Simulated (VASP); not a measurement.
# H4C (I-43m) in VASP: a series of runs, part 2 of 2

VASP 6.6.1.

## 3. Relaxation of cell and atoms, PBE

This run uses another cell than the first one, of 12.19 Å³/atom, 0.972 times its volume.

INCAR

```
ALGO = Fast ; EDIFF = 1E-7
EDIFFG = -0.01 ; ENCUT = 600
GGA = PE ; IBRION = 2
ISIF = 3 ; ISMEAR = 0
LASPH = T ; LCHARG = F
LREAL = F ; LWAVE = F
NELM = 60 ; NSW = 100
PREC = Accurate ; SIGMA = 0.02
```

KPOINTS

```
k-points
0
Gamma
  6 6 6
```

POSCAR

```
H4C
1.0
   -2.4789247500      2.4789247500      2.4789247500
    2.4789247500     -2.4789247500      2.4789247500
    2.4789247500      2.4789247500     -2.4789247500
H C
4 1
Direct
    0.0000000000      0.0000000000      0.7463128600
    0.7463128600      0.0000000000      0.0000000000
    0.0000000000      0.7463128600      0.0000000000
    0.2536871400      0.2536871400      0.2536871400
    0.0000000000      0.0000000000      0.0000000000
```

Potentials or basis: VASP PAW PBE potentials, release 64 (H, C).

Started as:

```
$ cat potpaw_PBE.64/H/POTCAR potpaw_PBE.64/C/POTCAR > POTCAR
$ mpirun -np 1 vasp_std > vasp.out
```

OUTCAR:

```text
EDIFF = 1E-7
   EDIFFG = -0.01
   ENCUT = 600
   GGA = PE
   IBRION = 2
   ISIF = 3
   ISMEAR = 0
   LASPH = T
   LREAL = F
   NELM = 60
   NSW = 100
   PREC = Accurate

 ion  position               nearest neighbor table
   1  0.000  0.000  0.746-   5 1.09
   2  0.746  0.000  0.000-   5 1.09
   3  0.000  0.746  0.000-   5 1.09
   4  0.254  0.254  0.254-   5 1.09
   5  0.000  0.000  0.000-   1 1.09   2 1.09   3 1.09   4 1.09

  LATTYP: Found a body centered cubic cell.
 ALAT       =     4.9578495000

  Lattice vectors:

 A1 = (  -2.4789247500,   2.4789247500,   2.4789247500)
 A2 = (   2.4789247500,  -2.4789247500,   2.4789247500)
 A3 = (   2.4789247500,   2.4789247500,  -2.4789247500)

Analysis of symmetry for initial positions (statically):
=====================================================================
 Subroutine PRICEL returns:
 Original cell was already a primitive cell.

 Routine SETGRP: Setting up the symmetry group for a
 body centered cubic supercell.

 Subroutine GETGRP returns: Found 24 space group operations
 (whereof 24 operations were pure point group operations)
[... 155 lines left out ...]

 number of electron       7.9999999 magnetization

 Free energy of the ion-electron system (eV)
  ---------------------------------------------------
  ext. energy  EPLUGINS =         0.00000000
  ---------------------------------------------------
  free energy    TOTEN  =       -24.07551119 eV

  energy without entropy =      -24.07551119  energy(sigma->0) =      -24.07551119

------------------------ aborting loop because EDIFF is reached ----------------------------------------

  FORCE on cell =-STRESS in cart. coord.  units (eV):
  Direction    XX          YY          ZZ          XY          YZ          ZX
  --------------------------------------------------------------------------------------
  -------------------------------------------------------------------------------------
  Total        0.3174054      0.3174054      0.3174054     -0.0000000      0.0000000     -0.0000000
  in kB        8.3459337      8.3459337      8.3459337     -0.0000000      0.0000000     -0.0000000
  external PRESSURE =       8.3459337 kB  Pullay stress =       0.0000000 kB
[... 65 lines left out ...]
--------------------------------------- Ionic step        3  -------------------------------------------

 number of electron       8.0000000 magnetization

 Free energy of the ion-electron system (eV)
  ---------------------------------------------------
  ext. energy  EPLUGINS =         0.00000000
  ---------------------------------------------------
  free energy    TOTEN  =       -24.07860800 eV

  energy without entropy =      -24.07860800  energy(sigma->0) =      -24.07860800

 E-fermi :  -6.8449     XC(G=0):  -5.6788

 val. band max:       -6.9838853797   @ k =   0.0000   0.0000   0.0000
 cond. band min:       0.6608717565   @ k =   0.0000   0.0000   0.0000
 fundamental gap:      7.6447571362
 Fermi energy:        -6.8449343781

 k-point     1 :       0.0000    0.0000    0.0000
  band No.  band energies     occupation
      1     -15.1246      2.00000
      2      -6.9839      2.00000
      3      -6.9839      2.00000
      4      -6.9839      2.00000
      5       0.6609      0.00000
      6       5.4576      0.00000
      7       5.4576      0.00000
      8       5.4576      0.00000
[... 195 lines left out ...]
  FREE ENERGIE OF THE ION-ELECTRON SYSTEM (eV)
  ---------------------------------------------------
  free  energy   TOTEN  =       -24.0786080015 eV

  energy  without entropy=      -24.0786080015  energy(sigma->0) =      -24.07860800

 reached required accuracy - stopping structural energy minimisation
```

OSZICAR:

```text
N       E                     dE             d eps       ncg     rms          rms(c)
DAV:   1     0.105581902179E+02    0.10558E+02   -0.35220E+03   256   0.873E+02
DAV:   2    -0.251567672143E+02   -0.35715E+02   -0.34614E+02   312   0.119E+02
DAV:   3    -0.274536601316E+02   -0.22969E+01   -0.22969E+01   368   0.370E+01
[... 29 lines left out ...]
RMM:   4    -0.240786078965E+02   -0.98440E-06   -0.17310E-05   256   0.403E-02    0.629E-03
RMM:   5    -0.240786080433E+02   -0.14684E-06   -0.19760E-06   256   0.184E-02    0.127E-03
RMM:   6    -0.240786082434E+02   -0.20010E-06   -0.22431E-06   256   0.130E-02    0.231E-03
RMM:   7    -0.240786080213E+02    0.22215E-06   -0.26546E-07   225   0.445E-03    0.120E-03
RMM:   8    -0.240786080015E+02    0.19786E-07   -0.50048E-08   173   0.204E-03
   3 F= -.24078608E+02 E0= -.24078608E+02  d E =-.309681E-02
```

CONTCAR:

```text
H4C
   1.00000000000000
    -2.4825333837309040    2.4825333837309040    2.4825333837309040
     2.4825333837309040   -2.4825333837309040    2.4825333837309040
     2.4825333837309040    2.4825333837309040   -2.4825333837309040
  H               C
     4     1
Direct
     0.0000000000000000    0.0000000000000000    0.7450819707146190
     0.7450819707146190    0.0000000000000000    0.0000000000000000
     0.0000000000000000    0.7450819707146190    0.0000000000000000
     0.2549180292853809    0.2549180292853809    0.2549180292853809
     0.0000000000000000    0.0000000000000000    0.0000000000000000

  0.00000000E+00  0.00000000E+00  0.00000000E+00
  0.00000000E+00  0.00000000E+00  0.00000000E+00
  0.00000000E+00  0.00000000E+00  0.00000000E+00
  0.00000000E+00  0.00000000E+00  0.00000000E+00
  0.00000000E+00  0.00000000E+00  0.00000000E+00
```

Run time: 27 s. Hardware: 1 thread of Intel Xeon Platinum 8259CL at 2.50GHz (Skylake/Cascade Lake), shared host; peak memory 0.19 GiB.

Results:

- Free energy: -24.0786 eV
- Relaxed volume: 12.24 Å³/atom
- Relaxed cell: a = 4.300 Å, b = 4.300 Å, c = 4.300 Å, α = 109.47°, β = 109.47°, γ = 109.47°
- Space group after relaxing (to 0.05 Å): I-43m (No. 217)
- Energy gained by relaxing: 0.6 meV/atom
- Ionic steps: 3
- Pressure after relaxing: 0.0 GPa
- Band gap on the k mesh: 7.64 eV, direct

Forces on the atoms (eV/Å):
```
H   -0.001 -0.001  0.001
H    0.001 -0.001 -0.001
H   -0.001  0.001 -0.001
H    0.001  0.001  0.001
C    0.000  0.000  0.000
```

Step by step:
| step | energy change (eV) | largest force (eV/Å) | pressure (GPa) | volume (Å³) |
| --- | --- | --- | --- | --- |
| 1 | 0.0000 | 0.2297 | 0.83 | 60.93 |
| 2 | 0.0006 | 0.2389 | -0.95 | 61.49 |
| 3 | -0.0031 | 0.0026 | -0.04 | 61.20 |

Final structure:
```xyz
5
Lattice="-2.4825 2.4825 2.4825 2.4825 -2.4825 2.4825 2.4825 2.4825 -2.4825" Properties=species:S:1:pos:R:3 pbc="T T T"
H     1.8497    1.8497   -1.8497
H    -1.8497    1.8497    1.8497
H     1.8497   -1.8497    1.8497
H     0.6328    0.6328    0.6328
C     0.0000    0.0000    0.0000
```

Levels at points of the mesh, in eV from the valence-band top:
```
           k point  band 1  band 2  band 3  band 4  band 5  band 6  band 7  band 8
(0.00, 0.00, 0.00)   -8.14    0.00    0.00    0.00    7.64   12.44   12.44   12.44
(0.50, 0.00, 0.00)   -7.93   -0.77   -0.26   -0.01    9.64   11.12   11.24   15.51
(0.50, 0.50, 0.50)   -7.78   -0.55   -0.55   -0.55   10.85   10.85   13.72   13.72
```

A k mesh can miss the band edges. Expect the measured gap to be larger: semilocal functionals such as PBE lack the derivative discontinuity.

## 4. Single point, PBE

This run uses another cell than the first one, of 12.19 Å³/atom, 0.972 times its volume.

INCAR

```
ALGO = Fast ; EDIFF = 1E-6
ENCUT = 520 ; GGA = PE
ISIF = 2 ; ISMEAR = 0
LASPH = T ; LCHARG = F
LREAL = F ; LWAVE = F
NBANDS = 12 ; NELM = 100
PREC = Accurate ; SIGMA = 0.1
```

KPOINTS is that of step 3.

POSCAR is that of step 3.

Started as:

```
$ cat potpaw_PBE.64/H/POTCAR potpaw_PBE.64/C/POTCAR > POTCAR
$ mpirun -np 1 vasp_std > vasp.out
```

Wall time 11 s (1 thread of Intel Xeon Platinum 8259CL at 2.50GHz (Skylake/Cascade Lake), shared host); peak memory 0.17 GiB.

It converged, with:

```
Free energy            : -24.0694 eV
Pressure               : 0.8 GPa
Largest force          : 0.233 eV/Å
Band gap on the k mesh : 7.69 eV, direct
```

Forces in eV/Å, atoms in the order of the input:
```
H   -0.135 -0.135  0.135
H    0.135 -0.135 -0.135
H   -0.135  0.135 -0.135
H    0.135  0.135  0.135
C    0.000  0.000  0.000
```

Levels at points of the mesh, in eV from the valence-band top:
| k point | band 1 | band 2 | band 3 | band 4 | band 5 | band 6 | band 7 | band 8 | band 9 |
| --- | --- | --- | --- | --- | --- | --- | --- | --- | --- |
| (0.00, 0.00, 0.00) | -8.16 | 0.00 | 0.00 | 0.00 | 7.69 | 12.54 | 12.54 | 12.54 | 16.56 |
| (0.50, 0.00, 0.00) | -7.95 | -0.77 | -0.25 | -0.01 | 9.70 | 11.15 | 11.32 | 15.60 | 15.80 |
| (0.50, 0.50, 0.50) | -7.80 | -0.55 | -0.55 | -0.55 | 10.89 | 10.89 | 13.79 | 13.79 | 13.79 |

A k mesh can miss the band edges.

## 5. Summary

| task | cell | cutoff (eV) | smearing | gap on the mesh (eV) | pressure (GPa) | largest force (eV/Å) |
| --- | --- | --- | --- | --- | --- | --- |
| single point | I-43m, 12.54 Å³/atom | 520 | gaussian 0.02 eV | 7.63 | -0.1 | 0.01 |
| relaxation of cell and atoms | relaxed | 600 | gaussian 0.02 eV | 7.64 | 0.0 | - |
| single point | I-43m, 12.19 Å³/atom | 520 | gaussian 0.1 eV | 7.69 | 0.8 | 0.23 |

Alike in all rows: level PBE; potentials or basis VASP PAW PBE potentials, release 64 (H, C); no spin polarisation; k mesh 6 × 6 × 6.

Absolute energies hang on the potentials; compare differences alone.
